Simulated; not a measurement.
**Response of TiRu to small distortions**

```yaml
crystal:
  lattice:
    - [3.06957, 0.00000, 0.00000]
    - [0.00000, 3.06957, 0.00000]
    - [0.00000, 0.00000, 3.06957]
  atoms:
    - { symbol: Ti, position: [0.00000, 0.00000, 0.00000] }
    - { symbol: Ru, position: [0.50000, 0.50000, 0.50000] }
```

Atoms are numbered in the order listed.

Structure from Materials Project entry mp-592 (possibly hypothetical), not relaxed further.

These are results of DFT, PBEsol, all-electron LAPW, scalar-relativistic, not measurements.

Settings: a Γ-centred 11×11×11 k mesh, Fermi–Dirac smearing of 0.05 eV, basis error target 0.25 meV/atom, no spin polarisation.

The unchanged cell is at -5.17 GPa.

In a metal, stresses and small energies carry noise from the k mesh.

x, y and z are the Cartesian axes of the cell as listed; fractional coordinates follow a strain, and an engineering shear is twice the off-diagonal strain component.

Task: One change gave: energy change +9 meV/atom; stress change (xx, yy, zz, yz, xz, xy) 0.38, 0.38, 0.38, -2.34, -2.34, -2.34 GPa, compression positive. Which change was it?
A. atom 1 (Ti) moved by (0.0300, 0.0000, 0.0000) Å
B. equal xy, yz and zx engineering shear strains of +1 %
C. equal xy, yz and zx engineering shear strains of +3 %

Result: C. For equal xy, yz and zx engineering shear strains of +1 %: energy change +1 meV/atom; stress change (xx, yy, zz, yz, xz, xy) 0.04, 0.04, 0.04, -0.83, -0.83, -0.83 GPa, compression positive. For atom 1 (Ti) moved by (0.0300, 0.0000, 0.0000) Å: energy change +1 meV/atom; stress change (xx, yy, zz, yz, xz, xy) 0.06, 0.07, 0.07, 0.00, 0.00, 0.00 GPa, compression positive; change of the force on Ti1 (-0.170, 0.000, 0.000) eV/Å.

Task: What force constant does this one finite step give for Ti1 along its displacement (all its periodic images move with it)?

Result: k = −ΔF·u/|u|² = 5.66 eV/Å², so the force pulls the atom back.

Timing: 4 timed runs behind this (inputs of 2 atoms) took 33 to 88 s of wall time each, on one thread (processor not recorded). The program was a development build.
